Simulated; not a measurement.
A run of the program is set up as follows.

File input.yaml:

```yaml
crystal:
  lattice:
    - [1.3459330638, 0.7770748167, 4.2939193827]
    - [-1.3459330638, 0.7770748167, 4.2939193827]
    - [0.0, -1.5541496334, 4.2939193827]
  atoms:
    - { symbol: Pd, position: [0.5, 0.5, 0.5] }
    - { symbol: Co, position: [0.0, 0.0, 0.0], spin: 2.0 }
hamiltonian:
  xc:
    exchange: hjs_pbesol
    correlation: pbesol
    exx: { coeff: 0.25, omega: 0.207 }
  pseudopotentials: { kind: paw }
magnetization:
  spin_polarized: true
kpoints:
  mp_grid: { grid: [6, 6, 6] }
scf:
  occupations: { method: fermi_dirac, width: 0.05 }
output:
  forces: true
  stress: true
  eigenvalues: true
relax:
  f_tol: 0.01
  max_steps: 40
  cell: { stress_tol: 0.05 }
```

Potentials or basis: built-in PAW.

Launch:

```console
$ dft run input.yaml --threads 2 --pin off --max-ram 5632MiB --backend cpu --events-out ev --progress --plain --runs-dir out
```

Q: Estimate the band gap on the k mesh.

A: None (metal or under the smearing width).

Q: Estimate the site moments.

A: Pd +0.19; Co +2.24 μB.

Q: Estimate the net moment.

A: 2.27 μB per cell.

Q: What does it give for the relaxed volume?

A: 13.43 Å³/atom.

Final structure:
```xyz
2
Lattice="1.3580 0.7841 4.2033 -1.3580 0.7841 4.2033 0.0000 -1.5681 4.2033" Properties=species:S:1:pos:R:3 pbc="T T T"
Pd    0.0000    0.0000    6.3050
Co    0.0000    0.0000    0.0000
```

Caveat: the k mesh is coarse (spacing up to 0.46 Å⁻¹), so the values aren't converged, least of all with exact exchange; the magnetic or orbital state may not be the lowest; the pressure holds a Pulay correction of +0.3 GPa for the finite cutoff; the PAW data sets come from PBE, with cores solved anew for the run's functional, which leaves a small shift of forces and pressure.

The HSEsol cell relaxation behind this (2 atoms in its input) took 11 min (wall time) on 2 threads of Intel Xeon Platinum 8259CL (Skylake/Cascade Lake), with a peak memory of 1.4 GiB. The host was shared, so the time is rough. The program was a development build.
